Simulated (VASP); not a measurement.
# MgSe: MP2 pressure from two volumes

MgSe, Fm-3m (no. 225), 2 atoms in the cell. HF, MP2 total energies; PAW potentials Se_GW, Mg_GW (PBE set).

k mesh of the Hartree-Fock energy: 6 × 6 × 6; Volumes (share of the given one): 0.97, 1.03; Algorithm: Laplace-transformed MP2.

## Input

INCAR.step1:
```
  ALGO = Normal
  EDIFF = 1E-7
  ENCUT = 250
  GGA = PE
  ISMEAR = 0
  LASPH = True
  LCHARG = False
  LREAL = False
  LWAVE = True
  PREC = Accurate
  SIGMA = 0.01
```

INCAR.step2:
```
  AEXX = 1.0
  AGGAC = 0.0
  ALDAC = 0.0
  ALGO = All
  EDIFF = 1E-6
  ENCUT = 250
  GGA = PE
  HFRCUT = -1
  ISMEAR = 0
  KPAR = 4
  LASPH = True
  LCHARG = False
  LHFCALC = True
  LREAL = False
  LWAVE = False
  PREC = Accurate
  PRECFOCK = Fast
  SIGMA = 0.01
```

INCAR.step3:
```
  ALGO = Normal
  EDIFF = 1E-6
  ENCUT = 250
  GGA = PE
  ISMEAR = 0
  LASPH = True
  LCHARG = False
  LREAL = False
  LWAVE = True
  PREC = Accurate
  SIGMA = 0.01
```

INCAR.step4:
```
  AEXX = 1.0
  AGGAC = 0.0
  ALDAC = 0.0
  ALGO = All
  EDIFF = 1E-7
  ENCUT = 250
  GGA = PE
  HFRCUT = -1
  ISMEAR = 0
  LASPH = True
  LCHARG = False
  LHFCALC = True
  LORBITALREAL = True
  LREAL = False
  LWAVE = True
  PREC = Accurate
  PRECFOCK = Fast
  SIGMA = 0.01
```

INCAR.step5, as INCAR.step4 but for:
```
- ALGO = All
- EDIFF = 1E-7
+ ALGO = Exact
+ EDIFF = 1E-8
+ NBANDS = 344
+ NELM = 1
```

INCAR.step6, as INCAR.step5 but for:
```
- ALGO = Exact
- HFRCUT = -1
- LWAVE = True
- NELM = 1
+ ALGO = ACFDTRK
+ KPAR = 2
+ LMP2LT = True
+ LWAVE = False
+ NOMEGA = 8
```

INCAR.step11, as INCAR.step6 but for:
```
- ALGO = ACFDTRK
- KPAR = 2
- LMP2LT = True
- LWAVE = False
- NBANDS = 344
- NOMEGA = 8
+ ALGO = Exact
+ HFRCUT = -1
+ LWAVE = True
+ NBANDS = 388
+ NELM = 1
```

INCAR.step12, as INCAR.step11 but for:
```
- ALGO = Exact
- HFRCUT = -1
- LWAVE = True
- NELM = 1
+ ALGO = ACFDTRK
+ KPAR = 2
+ LMP2LT = True
+ LWAVE = False
+ NOMEGA = 8
```

KPOINTS.step1:
```
Automatic mesh
0
Gamma
  6 6 6
  0 0 0
```

KPOINTS.step3:
```
Automatic mesh
0
Gamma
  2 2 2
  0 0 0
```

POSCAR.step1:
```
MgSe
1.0
    0.0000000000      2.6979678146      2.6979678146
    2.6979678146      0.0000000000      2.6979678146
    2.6979678146      2.6979678146      0.0000000000
Se Mg
1 1
Direct
    0.5000000000      0.5000000000      0.5000000000
    0.0000000000      0.0000000000      0.0000000000
```

POSCAR.step7:
```
MgSe
1.0
    0.0000000000      2.7524869036      2.7524869036
    2.7524869036      0.0000000000      2.7524869036
    2.7524869036      2.7524869036      0.0000000000
Se Mg
1 1
Direct
    0.5000000000      0.5000000000      0.5000000000
    0.0000000000      0.0000000000      0.0000000000
```

Commands (each step's output is kept before the next begins):
```
cat potpaw_PBE.64/Se_GW/POTCAR potpaw_PBE.64/Mg_GW/POTCAR > POTCAR
cp INCAR.step1 INCAR
cp KPOINTS.step1 KPOINTS
cp POSCAR.step1 POSCAR
mpirun -np 4 vasp_std > vasp.out
cp INCAR.step2 INCAR
mpirun -np 4 vasp_std > vasp.out
rm WAVECAR CHG
cp INCAR.step3 INCAR
cp KPOINTS.step3 KPOINTS
mpirun -np 4 vasp_std > vasp.out
cp INCAR.step4 INCAR
mpirun -np 4 vasp_std > vasp.out
cp INCAR.step5 INCAR
mpirun -np 4 vasp_std > vasp.out
cp INCAR.step6 INCAR
mpirun -np 4 vasp_std > vasp.out
rm WAVECAR CHG
cp INCAR.step1 INCAR
cp KPOINTS.step1 KPOINTS
cp POSCAR.step7 POSCAR
mpirun -np 4 vasp_std > vasp.out
cp INCAR.step2 INCAR
mpirun -np 4 vasp_std > vasp.out
rm WAVECAR CHG
cp INCAR.step3 INCAR
cp KPOINTS.step3 KPOINTS
mpirun -np 4 vasp_std > vasp.out
cp INCAR.step4 INCAR
mpirun -np 4 vasp_std > vasp.out
cp INCAR.step11 INCAR
mpirun -np 4 vasp_std > vasp.out
cp INCAR.step12 INCAR
mpirun -np 4 vasp_std > vasp.out
```

## Result

- MP2 pressure (GPa): 1.5
- Pressure in Hartree-Fock (GPa): 4.2
- Volumes (Å³/atom): 19.639, 20.853
- Energy, smaller less larger volume (meV/atom): 11.2
- Pressure from correlation alone (GPa): -2.7

The pressure is the energy difference between the two volumes (0.97 and 1.03 of the given one) over their difference.

VASP 6.6.1 took 776 s on 4 cores (AMD EPYC 7R43 (Zen 3)), a shared host.
